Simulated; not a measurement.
**GaSb: vacancy hop by nudged elastic band**

Input:

```yaml
crystal:
  lattice:
    - [0.0, 6.091522, 6.091522]
    - [6.091522, 0.0, 6.091522]
    - [6.091522, 6.091522, 0.0]
  atoms:
    - { symbol: Ga, position: [-0.00088884, -0.00142374, -0.00308283] }
    - { symbol: Sb, position: [0.12792032, 0.12410572, 0.12066992] }
    - { symbol: Ga, position: [0.00012212, -0.00264261, 0.50124618] }
    - { symbol: Ga, position: [-0.00427256, 0.50308486, 0.0011065] }
    - { symbol: Sb, position: [0.12807616, 0.62424838, 0.12456706] }
    - { symbol: Ga, position: [0.00521542, 0.49858684, 0.49941891] }
    - { symbol: Sb, position: [0.12815066, 0.62664498, 0.62350166] }
    - { symbol: Ga, position: [0.49558557, 0.00038338, 0.00285852] }
    - { symbol: Sb, position: [0.62608667, 0.12529914, 0.12352962] }
    - { symbol: Ga, position: [0.50426298, -0.00341216, 0.49962994] }
    - { symbol: Sb, position: [0.62327012, 0.12738855, 0.62154933] }
    - { symbol: Ga, position: [0.50219415, 0.50325309, -0.00212551] }
    - { symbol: Sb, position: [0.61934797, 0.62892823, 0.12876872] }
    - { symbol: Ga, position: [0.49862576, 0.50328505, 0.49712025] }
    - { symbol: Sb, position: [0.62405665, 0.62767855, 0.6243733] }
kpoints:
  mp_grid: { grid: [2, 2, 2] }
magnetization:
  spin_polarized: false
scf:
  occupations: { method: fermi_dirac, width: 0.1 }
hamiltonian:
  pseudopotentials: { kind: paw }
  xc: pbe
basis:
  ecutwfc: 420
neb:
  images: 3
  relax_end_points: true
  climbing: true
  f_tol: 0.1
  max_iterations: 40
  order_check: false
  final_atoms:
    - { symbol: Ga, position: [-0.00088884, -0.00142374, -0.00308283] }
    - { symbol: Sb, position: [0.12792032, 0.12410572, 0.12066992] }
    - { symbol: Ga, position: [0.00012212, -0.00264261, 0.50124618] }
    - { symbol: Ga, position: [-0.00427256, 0.50308486, 0.0011065] }
    - { symbol: Sb, position: [0.12807616, 0.62424838, 0.12456706] }
    - { symbol: Ga, position: [0.00521542, 0.49858684, 0.49941891] }
    - { symbol: Sb, position: [0.12815066, 0.62664498, 0.62350166] }
    - { symbol: Ga, position: [0.49558557, 0.00038338, 0.00285852] }
    - { symbol: Sb, position: [0.12958942, 0.12316504, 0.623238] }
    - { symbol: Ga, position: [0.50426298, -0.00341216, 0.49962994] }
    - { symbol: Sb, position: [0.62327012, 0.12738855, 0.62154933] }
    - { symbol: Ga, position: [0.50219415, 0.50325309, -0.00212551] }
    - { symbol: Sb, position: [0.61934797, 0.62892823, 0.12876872] }
    - { symbol: Ga, position: [0.49862576, 0.50328505, 0.49712025] }
    - { symbol: Sb, position: [0.62405665, 0.62767855, 0.6243733] }
```

Run with:

```bash
dft run input.yaml --threads 4 --pin off --max-ram 8192MiB --backend cpu --events-out ev --progress --plain --runs-dir out
```

Origin of the cell: a database entry, scaled a little.

The cell is 2×2×2 cells of GaSb with one Sb taken out; atom 9 (Sb) hops into the empty site, 4.29 Å away before the end points are relaxed. All atoms were shaken by about 0.02 Å first.

Output (shortened):

```
Warning: neb: disabling space-group detection — the band's intermediate images generally break the endpoint symmetry, so no spatial operation reduces the k-mesh or symmetrises the density, ex […]
Pseudopotentials: kind: paw
Pseudopotential: Ga, paw, valence charge 13, recommended cutoff 420 eV (normal), Ga.paw
Pseudopotential: Sb, paw, valence charge 15, recommended cutoff 420 eV (normal), Sb.paw
Functional definition: PBE
  exchange = pbe_x(kappa = kappa, mu = beta*pi^2/3)
  correlation = pbe_c(beta = beta)
parallel-image band execution: 3 concurrent image workers
NEB image 0
Crystal: 15 atoms, lattice volume = 452.072 Å³
Basis set: ecut = 420 eV, 8801 PW (Γ), exchange–correlation on 120×120×120 points (8 copies of the dense FFT grid, shifted against one another)
Bands: 126, of which v1, the nominal top of the filled ones, is band 105 counted from 1 (104 counted from 0)
[… 6 lines left out …]
Initial density: superposition of atomic densities (neutral atoms: chi_scale 0, normalization atom), corrected by the library's trained network
Functional: x = pbe(κ = 0.804, μ = 0.219515), c = pbe(β = 0.066725)
SCF iter   1: F=—  HF=-75654.689441 eV  Δρ=2.28e-3  dr2=3.56e-2  defer=2
SCF iter   2: F=—  HF=-75654.674984 eV  Δρ=1.27e-3  dr2=4.26e-3  defer=12
SCF iter   3: F=—  HF=-75654.674919 eV  Δρ=8.11e-4  dr2=2.21e-3  defer=12
[… 3 lines left out …]
SCF iter   7: F=—  HF=-75654.673068 eV  Δρ=1.20e-5  dr2=1.23e-6  defer=12
SCF iter   8: F=—  HF=-75654.673068 eV  Δρ=4.36e-6  dr2=1.89e-7  defer=12
SCF iter   9: F=-75654.673068 eV  HF=-75654.673068 eV  Δρ=1.73e-6  dr2=2.65e-8
NEB iter   1: max|band force component| = 2.014e2 eV/Å  barrier→ = 52.2375 eV  barrier← = 52.2375 eV  Δτ_max = 0.1958 Å  (53 SCF iters)
NEB iter   2: max|band force component| = 5.119e1 eV/Å  barrier→ = 14.3154 eV  barrier← = 14.3155 eV  Δτ_max = 0.2000 Å  (27 SCF iters)
NEB iter   3: max|band force component| = 3.294e1 eV/Å  barrier→ = 9.0517 eV  barrier← = 9.0517 eV  Δτ_max = 0.2000 Å  (27 SCF iters)
NEB iter   4: max|band force component| = 1.497e1 eV/Å  barrier→ = 4.0579 eV  barrier← = 4.0579 eV  Δτ_max = 0.2000 Å  (27 SCF iters)
NEB iter   5: max|band force component| = 7.989e0 eV/Å  barrier→ = 2.2541 eV  barrier← = 2.2541 eV  Δτ_max = 0.1954 Å  (26 SCF iters)
NEB iter   6: max|band force component| = 3.095e0 eV/Å  barrier→ = 1.2128 eV  barrier← = 1.2128 eV  Δτ_max = 0.1992 Å  (24 SCF iters)
NEB iter   7: max|band force component| = 1.187e0 eV/Å  barrier→ = 0.9023 eV  barrier← = 0.9023 eV  Δτ_max = 0.1926 Å  (24 SCF iters)
NEB iter   8: max|band force component| = 3.976e-1 eV/Å  barrier→ = 0.7537 eV  barrier← = 0.7537 eV  CI = image 2  Δτ_max = 0.1981 Å  (23 SCF iters)
NEB iter   9: max|band force component| = 5.459e-1 eV/Å  barrier→ = 0.7137 eV  barrier← = 0.7137 eV  CI = image 2  Δτ_max = 0.1996 Å  (21 SCF iters)
NEB iter  10: max|band force component| = 5.161e-1 eV/Å  barrier→ = 0.6457 eV  barrier← = 0.6457 eV  CI = image 2  Δτ_max = 0.1937 Å  (22 SCF iters)
NEB iter  11: max|band force component| = 4.813e-1 eV/Å  barrier→ = 0.6042 eV  barrier← = 0.6042 eV  CI = image 2  Δτ_max = 0.1934 Å  (22 SCF iters)
NEB iter  12: max|band force component| = 4.200e-1 eV/Å  barrier→ = 0.6109 eV  barrier← = 0.6109 eV  CI = image 2  Δτ_max = 0.1971 Å  (22 SCF iters)
NEB iter  13: max|band force component| = 2.803e-1 eV/Å  barrier→ = 0.5582 eV  barrier← = 0.5582 eV  CI = image 2  Δτ_max = 0.1976 Å  (22 SCF iters)
NEB iter  14: max|band force component| = 1.713e-1 eV/Å  barrier→ = 0.5641 eV  barrier← = 0.5641 eV  CI = image 2  Δτ_max = 0.0886 Å  (22 SCF iters)
NEB iter  15: max|band force component| = 6.327e-2 eV/Å  barrier→ = 0.5530 eV  barrier← = 0.5530 eV  CI = image 2  Δτ_max = 0.1997 Å  (20 SCF iters)
NEB iter  16: max|band force component| = 6.039e-1 eV/Å  barrier→ = 0.5493 eV  barrier← = 0.5493 eV  CI = image 2  Δτ_max = 0.1994 Å  (8 SCF iters)
NEB iter  17: max|band force component| = 1.220e-1 eV/Å  barrier→ = 0.5288 eV  barrier← = 0.5288 eV  CI = image 2  Δτ_max = 0.1985 Å  (23 SCF iters)
NEB iter  18: max|band force component| = 8.779e-2 eV/Å  barrier→ = 0.5491 eV  barrier← = 0.5491 eV  CI = image 2  Δτ_max = 0.0000 Å  (22 SCF iters)
--- NEB band (5 images, 18 band iterations, 435 SCF iterations, 64 more in tests of the images' electronic states and relaxations of end points) ---
  forward barrier  = 0.549127 eV
  backward barrier = 0.549136 eV
  lagrangian_above_aufbau_ev (what the smearing adds, to first order; not taken off the barriers): saddle image -0.062046 eV, end points -0.090391 and -0.090173 eV
  climbing image's point = of an order that was not read
  energies are F+E_penalty+E_count in eV, relative to image 0
  image     s (Å)  Δ vs image 0  max|band force component| (eV/Å)
      0    0.0000      0.000000                                 —
      1    1.3451      0.380265                          5.131e-2
  *   2    2.6903      0.549127                          8.779e-2
      3    4.7544      0.463660                          1.179e-2
      4    6.8183     -0.000009                                 —
```

The converged band:

```csv
image,path over all atoms (Å),ΔF (eV),Sb x,y,z (Å)
0,0.00,0.000,1.52,4.61,4.58
1,1.35,0.380,1.88,4.47,4.22
2,2.69,0.549,2.72,4.15,3.42
3,4.75,0.464,3.84,4.29,2.26
4,6.82,0.000,4.57,4.62,1.53
```

Relaxed start, forces in eV/Å:

```xyz
15
Lattice="0.000 6.092 6.092 6.092 0.000 6.092 6.092 6.092 0.000" Properties=species:S:1:pos:R:3:forces:R:3 pbc="T T T" image=0
Ga   -0.221   -0.230    0.228    0.004    0.002    0.000
Sb    1.525    1.512    1.471    0.000    0.000    0.000
Ga    3.256    3.248    0.211   -0.002   -0.005    0.000
Ga    3.016    0.030    3.087    0.003   -0.005   -0.005
Sb    4.635    1.517    4.572   -0.002    0.003   -0.001
Ga    5.863    3.271    2.821    0.003   -0.004   -0.001
Sb    7.614    4.504    4.567    0.001    0.004   -0.001
Ga    0.038    3.008    3.078   -0.002    0.003   -0.007
Sb    1.520    4.614    4.580    0.002    0.000    0.001
Ga    3.234    5.902    2.863   -0.003   -0.001    0.005
Sb    4.525    7.613    4.577    0.002   -0.001    0.002
Ga    3.021    3.004    6.061    0.002    0.002    0.002
Sb    4.571    4.564    7.619    0.000    0.001    0.003
Ga    6.131    6.114    6.064   -0.006   -0.003    0.002
Sb    7.609    7.619    7.671    0.000    0.002   -0.001
```

Highest image (2), forces in eV/Å:

```xyz
15
Lattice="0.000 6.092 6.092 6.092 0.000 6.092 6.092 6.092 0.000" Properties=species:S:1:pos:R:3:forces:R:3 pbc="T T T" image=2
Ga   -0.695   -0.713    0.718   -0.017   -0.022    0.024
Sb    1.480    1.106    1.245    0.073    0.025   -0.049
Ga    3.163    3.193    0.259   -0.054   -0.023   -0.060
Ga    3.038   -0.060    3.052    0.007    0.002   -0.009
Sb    4.780    1.109    4.684    0.031    0.010   -0.054
Ga    5.800    3.147    3.046    0.021    0.001    0.035
Sb    7.588    4.520    4.601   -0.009   -0.049    0.039
Ga    0.337    3.075    2.689   -0.056   -0.025   -0.005
Sb    2.716    4.152    3.424    0.061    0.021   -0.086
Ga    3.036    6.719    3.026   -0.004    0.053    0.009
Sb    4.802    8.012    4.499   -0.027   -0.009    0.099
Ga    3.343    3.089    5.831    0.002   -0.032    0.060
Sb    4.703    4.662    7.496    0.039    0.055   -0.010
Ga    6.171    6.270    5.975    0.007    0.028    0.005
Sb    7.590    8.020    7.409   -0.075   -0.034    0.001
```

Relaxed end, forces in eV/Å:

```xyz
15
Lattice="0.000 6.092 6.092 6.092 0.000 6.092 6.092 6.092 0.000" Properties=species:S:1:pos:R:3:forces:R:3 pbc="T T T" image=4
Ga    0.222   -0.226   -0.218    0.000   -0.001    0.001
Sb    1.463    1.516    1.528    0.000    0.001   -0.001
Ga    3.074    3.012    0.043   -0.003    0.002    0.001
Ga    3.075    0.032    3.022    0.000    0.002    0.001
Sb    4.568    1.518    4.634    0.001    0.000   -0.001
Ga    6.054    3.012    3.023   -0.001    0.000    0.002
Sb    7.612    4.566    4.577    0.001   -0.001    0.000
Ga    0.204    3.250    3.259   -0.001   -0.001    0.001
Sb    4.571    4.623    1.526    0.000    0.000    0.000
Ga    2.842    5.889    3.254    0.000    0.001    0.000
Sb    4.567    7.614    4.526    0.000   -0.001   -0.002
Ga    2.832    3.255    5.886   -0.001    0.000    0.001
Sb    4.564    4.513    7.622    0.001    0.000   -0.001
Ga    6.057    6.121    6.133    0.000   -0.002   -0.001
Sb    7.664    7.616    7.621    0.002   -0.001   -0.001
```

Barrier of this path: 0.55 eV forwards, 0.55 eV backwards, after 18 band iterations.

Caveats: no moments, though an odd count or open d shells may carry them; no spin-orbit coupling, though heavy elements are present; the k mesh is coarse if the cell is a metal; a small cell with a neutral vacancy and no spin, whose shape can make like sites unlike; the cell is held at a rescaled volume, and strain moves barriers; the hop was drawn among near neighbours and need not be the easiest path; few images and a loose tolerance, and neither the top nor the ends were tested for their order; another atom moves far along the path.

Time: 11 min on 4 threads of Arm Neoverse V1 (shared host), peak memory 2.5 GiB, from the program's own first density.
